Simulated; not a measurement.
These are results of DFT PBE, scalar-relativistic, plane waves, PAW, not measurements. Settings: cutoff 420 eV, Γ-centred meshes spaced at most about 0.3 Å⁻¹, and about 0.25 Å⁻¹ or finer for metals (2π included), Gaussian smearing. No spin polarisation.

These are static total energies at zero pressure.

**Question.** Order these relaxed structures of WCl2 by energy, lowest first, with the energy over the lowest of them.
A. Space group P-1 (No. 2), triclinic, a = 3.145 Å, b = 5.714 Å, c = 8.175 Å, α = 85.6°, β = 87.0°, γ = 74.1°. Around W lie 5 Cl at 2.42–2.47 Å and 2 W at 2.87–2.88 Å; Cl on its first site has 2 W at 2.46 Å; Cl on its second site is surrounded by 3 W at 2.42–2.47 Å.
B. Space group Cmce (No. 64), orthorhombic, a = 15.880 Å, b = 11.607 Å, c = 11.607 Å. Around W on a site of symmetry 2 lie 5 Cl at 2.39–2.52 Å and 4 W at 2.63 Å; W on a site of symmetry m has 5 Cl at 2.50–2.53 Å and 4 W at 2.62–2.63 Å; W on a second site of symmetry m has 5 Cl at 2.50–2.53 Å and 4 W at 2.62–2.63 Å; Cl on a site of symmetry 2 has 1 W at 2.39 Å; 3 more sites not described.
C. Space group P2_1/m (No. 11), monoclinic, a = 5.240 Å, b = 3.021 Å, c = 8.450 Å, β = 92.9°. Around W lie 5 Cl at 2.47–2.48 Å; around Cl on its first site lie 2 W at 2.48 Å; Cl on its second site has 3 W at 2.47–2.48 Å.
D. Space group R-3m (No. 166), trigonal, a = 3.109 Å, c = 23.155 Å. Around W lie 6 Cl at 2.51 Å and 6 W at 3.11 Å; Cl is surrounded by 3 W at 2.51 Å and 6 Cl at 3.11 Å.

**Answer.** B (0 meV/atom), A (494 meV/atom), C (553 meV/atom), D (587 meV/atom). Counting Cl atoms around W (those within 1.25 times the shortest such distance or 1.15 times the sum of covalent radii): B has W 5; A has W 5; C has W 5; D has W 6. Origin: A, invented, then shaken at random and relaxed again; B, reached from a Materials Project cell; C and D, invented.

Weakly bound directions are ill-defined at this level, which has no dispersion term (Cmce, P-1, P2_1/m, R-3m), and this can change margins and order among such cells. Spin–orbit coupling, which can matter for W, is left out. Cells relaxed within their symmetry can be saddle points. Some candidate types were left out of the draw beforehand, so a known form may be missing.
